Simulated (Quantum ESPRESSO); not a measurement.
## ZrTaC2 under changes of volume

One of the cells (12.005 Å³/atom); the others are scaled copies at fixed shape and fractional positions:

```
Ta Zr C
1.0
     1.61628    0.93316    5.30647
    -1.61628    0.93316    5.30647
     0.00000   -1.86631    5.30647
Ta Zr C
1 1 2
Direct
  0.50000 0.50000 0.50000
  0.00000 0.00000 0.00000
  0.24528 0.24528 0.24528
  0.75472 0.75472 0.75472
```

The cell comes from a database or a generator and needn't be the stable form of this composition.

- Program: Quantum ESPRESSO 7.5
- Functional: r2SCAN
- Potentials or basis: SG15 PBE 1.2
- Cutoff: 1197 eV
- Density cutoff: 4789 eV
- k mesh: 4 × 4 × 4
- Occupations: fermi-dirac, width 0.05 eV
- Spin: no spin polarisation

```csv
volume (Å³/atom),energy over the lowest point (meV/atom),pressure (GPa)
11.285,22.31,14.3
11.525,6.21,7.3
11.765,0.00,1.1
12.005,?,?
12.245,13.43,-9.7
12.485,31.40,-14.2
12.725,55.89,-18.4
```

Q: What does the run at 12.005 Å³/atom give?

A: Energy over the lowest point 2.70 meV/atom; pressure -4.6 GPa.

Worked out: A Birch-Murnaghan fit of order 3 (a polynomial in V^(-2/3)) to the other rows has its minimum at 11.81 Å³/atom with B0 = V·E''(V) = 287 GPa and B' = 4.1 at fixed shape and positions, which overstates the stiffness. It gives 2.70 meV/atom at 12.005 Å³/atom, against the run's 2.70, and -dE/dV = -4.6 GPa, against -4.6.

Energies are extrapolated to zero smearing.

Caveats: all runs use coarse meshes; the potentials were made for another functional, which shifts forces and pressure.

Cost: 7 timed runs behind this (r2SCAN single point; inputs of 4 atoms) took 3.8 to 4.8 min of wall time each (median 4.3 min), on 4 MPI ranks of Intel Xeon 6975P-C (Granite Rapids). Launch command: `OMP_NUM_THREADS=1 mpirun -n 4 pw.x -nk 2 -in pw.in > pw.out`. The hosts were shared, so the times are rough.
